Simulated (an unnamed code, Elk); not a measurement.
# Do Elk and the unnamed code agree on MgS (Fm-3m)?

```yaml
crystal:
  lattice:
    - [0.00000, 2.60165, 2.60165]
    - [2.60165, 0.00000, 2.60165]
    - [2.60165, 2.60165, 0.00000]
  atoms:
    - { symbol: Mg, position: [0.00000, 0.00000, 0.00000] }
    - { symbol: S, position: [0.50000, 0.50000, 0.50000] }
```

Cell and positions are as listed in the database, not relaxed. Both programs use PBEsol, scalar-relativistic bands, a 8×8×8 mesh for the density and a 16×16×16 mesh for the levels. Elk 11.2.3 with local patches: APW+lo, RKmax 7.5, extra and conduction local orbitals on the fine mesh. The unnamed code: LAPW with a basis error target of 1 meV/atom.

Task: Elk gives a gap of 2.707 eV and a least direct gap of 3.600 eV on the mesh. What does the unnamed code give?

Result: 2.704 and 3.594 eV: differences of -3 and -6 meV.

Task: How do the interband spectra along x compare, as means of ε₂ over windows of 3 eV (independent particles; Gaussian lines of σ = 0.15 eV in the unnamed code, Lorentzian lines of half width 0.19 eV in Elk)?

Result: 

```json
{"window (eV)": "3 to 6", "Elk": "5.23", "unnamed code": "5.47", "unnamed code/Elk": "1.05"}
{"window (eV)": "6 to 9", "Elk": "8.87", "unnamed code": "9.39", "unnamed code/Elk": "1.06"}
{"window (eV)": "9 to 12", "Elk": "2.49", "unnamed code": "2.34", "unnamed code/Elk": "0.94"}
{"window (eV)": "12 to 15", "Elk": "0.70", "unnamed code": "0.62", "unnamed code/Elk": "0.89"}
{"window (eV)": "15 to 18", "Elk": "0.30", "unnamed code": "0.26", "unnamed code/Elk": "0.88"}
{"window (eV)": "18 to 21", "Elk": "0.19", "unnamed code": "0.18", "unnamed code/Elk": "0.92"}
{"window (eV)": "21 to 24", "Elk": "0.10", "unnamed code": "0.09", "unnamed code/Elk": "–"}
{"window (eV)": "24 to 27", "Elk": "0.04", "unnamed code": "0.03", "unnamed code/Elk": "–"}
```

Lorentzian tails move some weight between windows, most of all next to a gap or a strong peak.

Task: How do the band masses at Γ compare (mₑ, negative for holes; Cartesian directions; Elk from fits to levels on short lines; the unnamed code from band slopes)?

Result: 

```tsv
side	direction	branch from the edge	Elk	unnamed code
valence	100	3	-0.243	-0.243
valence	100	2	-0.931	-0.93
valence	100	1	-0.932	-0.93
valence	110	3	-0.197	-0.197
valence	110	2	-0.932	-0.93
valence	111	3	-0.185	-0.185
valence	111	2	-2.33	-2.33
valence	111	1	-2.33	-2.33
```

Further branches (1) aren't compared: Elk's levels there step or bend so that two fits differ by over 2.5 %, or its lines don't pass them; those are likely the poorer matches.

Keep in mind: semilocal gaps are low, and what follows the gap (onsets, screening, light masses) shifts with it; without spin-orbit coupling, bands that meet at the valence top are not the light and heavy holes of experiment.

Cost (inputs of 2 atoms), wall time on one thread of Arm Neoverse V1: PBEsol band structure in the unnamed code, 61 s. The hosts were shared with other jobs. The unnamed code was a development build.
